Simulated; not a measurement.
Space group Pm-3m (No. 221). a = 3.912 Å, b = 3.912 Å, c = 3.912 Å, α = 90.00°, β = 90.00°, γ = 90.00°
| atom | site | symmetry | x | y | z |
| --- | --- | --- | --- | --- | --- |
| Fe | 1a | m-3m | 0.0000 | 0.0000 | 0.0000 |
| Pt | 3c | 4/mm.m | 0.0000 | 0.5000 | 0.5000 |

Equation of state of this FePt3 structure (not necessarily the ground state), with shape and atoms relaxed at each volume where symmetry leaves them free. It has no gap at any of these volumes. Method: DFT PBE, scalar-relativistic, plane waves, PAW.

Settings: cutoff 420 eV, Γ-centred mesh 12×12×12 on the computed 4-atom cell, Gaussian smearing of 0.10 eV; collinear spin.

```
V (Å³/atom) E − E(largest V) (meV/atom) P (GPa)
     13.172                       109.77    39.45
     13.621                        17.02    26.90
     14.070                       -43.43    16.33
     14.519                       -76.55     7.43
     14.968                       -86.72    -0.01
     15.417                       -77.79    -6.19
     15.866                       -53.01   -11.32
     16.465                         0.00   -16.79
```

Question: Fit a third-order Birch–Murnaghan equation to E(V).

Answer: V0 = 14.97 Å³/atom, B0 = 225 GPa, B0' = 5.0.

Spin-orbit coupling is left out, which matters for the bands of heavy elements. Only parallel moments were tried here.

Wall-clock times with 4 atoms in the input, where recorded: PBE single point (7 runs), 20 to 23 s each on one thread of Intel Xeon Platinum 8488C (Sapphire Rapids); PBE cell relaxation, 2.1 min on 2 threads of Intel Xeon Platinum 8259CL (Skylake/Cascade Lake). This isn't a like-for-like benchmark. The hosts were shared with other jobs. The program was a development build.
